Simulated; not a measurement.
Runs of the program on SiRu. The structure is cubic, space group Pm-3m (No. 221). The conventional cell has a = 2.916 Å, b = 2.916 Å, c = 2.916 Å, α = 90.00°, β = 90.00°, γ = 90.00°. Ru (site symmetry m-3m) has 8 Si at 2.53 Å as nearest neighbours. Around Si (site symmetry m-3m) lie 8 Ru at 2.53 Å. The cell comes from a database or a generator and needn't be the stable form of this composition.

```tsv
task	level	potentials or basis	k mesh	cutoff (eV)	smearing	basis error allowed	gap on the mesh (eV)	pressure (GPa)	V0 of scaled cells (Å³/atom)	B0 (GPa)
equation of state	LDA	all-electron LAPW, scalar-relativistic	9 × 9 × 9	-	fermi-dirac 0.05 eV	0.001 eV/atom	-	-	12.13	291
single point	PBEsol	all-electron PAW datasets made for the crystal	6 × 6 × 6	280	fermi-dirac 0.05 eV	-	none	(a)	-	-
single point	LDA	all-electron LAPW, scalar-relativistic	9 × 9 × 9	250	gaussian 0.05 eV	0.001 eV/atom	none	-6.1	-	-
single point	HSE06	all-electron PAW datasets made for the crystal	6 × 6 × 6	290	fermi-dirac 0.05 eV	-	none	-	-	-
band structure	LDA	all-electron LAPW, scalar-relativistic	9 × 9 × 9	250	fermi-dirac 0.05 eV	0.001 eV/atom	-	-6.1	-	-
band structure	PBEsol	all-electron LAPW, scalar-relativistic	9 × 9 × 9	250	fermi-dirac 0.05 eV	0.001 eV/atom	-	-1.4	-	-
single point	PBE0	all-electron PAW datasets made for the crystal	6 × 6 × 6	290	fermi-dirac 0.05 eV	-	none	-	-	-
single point	LDA	all-electron LAPW, scalar-relativistic	9 × 9 × 9	250	gaussian 0.02 eV	0.001 eV/atom	none	-6.1	-	-
equation of state	PBEsol	all-electron LAPW, scalar-relativistic	9 × 9 × 9	-	fermi-dirac 0.05 eV	0.001 eV/atom	-	-	12.33	279
equation of state	PBEsol	all-electron LAPW, scalar-relativistic	9 × 9 × 9	-	fermi-dirac 0.05 eV	0.0005 eV/atom	-	-	12.33	279
```

Alike in all rows: no spin polarisation; cell as given.

Problem. Fill in the values left out.

Solution. (a) -1.2.

Caveats: the k mesh is thin for a metal, which can move the energy by tens of meV per atom (some runs); the program warned that the printed levels may be off, so bands, gaps and densities of states are rough (some runs).

A k mesh can miss the band edges, and the runs leave out spin-orbit coupling on Ru.

A gap of «none» marks a metal or a gap under the smearing width.

Not every run made on this cell is shown here.

Run times: 10 timed runs behind this (inputs of 2 atoms) took 2.9 s to 4.5 min of wall time each (median 17 s), on 1 to 2 threads of various AMD EPYC, Arm Neoverse and Intel Xeon processors. Of these: LDA single point (2 runs), 2.9 to 3 s each on one thread; PBEsol single point, 5.8 s on 2 threads; LDA band structure, 7.6 s on one thread; PBEsol equation of state (2 runs), 27 s to 1.8 min each on one thread; HSE06 single point, 4.5 min on 2 threads; PBE0 single point, 4.5 min on 2 threads. The times give a sense of scale, and aren't a controlled comparison. The hosts were shared, so the times are rough. The program was a development build.
